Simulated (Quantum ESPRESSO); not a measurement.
The system is HgS.

```xyz
6
Lattice="4.1450 0.0000 0.0000 -2.0725 3.5897 0.0000 0.0000 0.0000 9.4960" Properties=species:S:1:pos:R:3 pbc="T T T"
Hg    0.5807    1.0058    0.0000
Hg   -1.4918    2.5838    3.1653
Hg    2.9836    0.0000    6.3307
S     1.0593    1.8347    4.7480
S    -1.0132    1.7550    7.9133
S     2.0265    0.0000    1.5827
```

Measurements of this composition are mostly on another form, of space group No. 152.

Base run:

```yaml
Program: Quantum ESPRESSO 7.5
Functional: PBEsol
Potentials_or_basis: GBRV 1.5 PBEsol
Cutoff: 612 eV
Density_cutoff: 4898 eV
k_mesh: 8 × 8 × 3
Occupations: fermi-dirac, width 0.05 eV
Spin: no spin polarisation
```

Its results: band gap on the k mesh 1.36 eV, indirect (least direct gap 1.40 eV); pressure 0.6 GPa; largest force 0.181 eV/Å.

Task: The run is repeated on the same cell with these changes: functional from PBEsol to PBE; potentials or basis from GBRV 1.5 PBEsol to SSSP 1.3 efficiency PBE; cutoff from 612 eV to 816 eV; density cutoff from 4898 eV to 5987 eV; valence electrons from 54 to 78. What comes out?

Result: Band gap on the k mesh 1.41 eV, indirect (least direct gap 1.45 eV); pressure 4.0 GPa; largest force 0.320 eV/Å.

Caveats: spin-orbit coupling is left out, which moves the levels of the heavy elements; some levels on the path didn't converge (some runs).

Wall time of the runs with 6 atoms in the input: PBEsol band structure, 4.1 min; PBE band structure, 9 min. They ran on 2 MPI ranks of Arm Neoverse V1. This isn't a like-for-like benchmark. The hosts were shared with other jobs, which can slow a run.
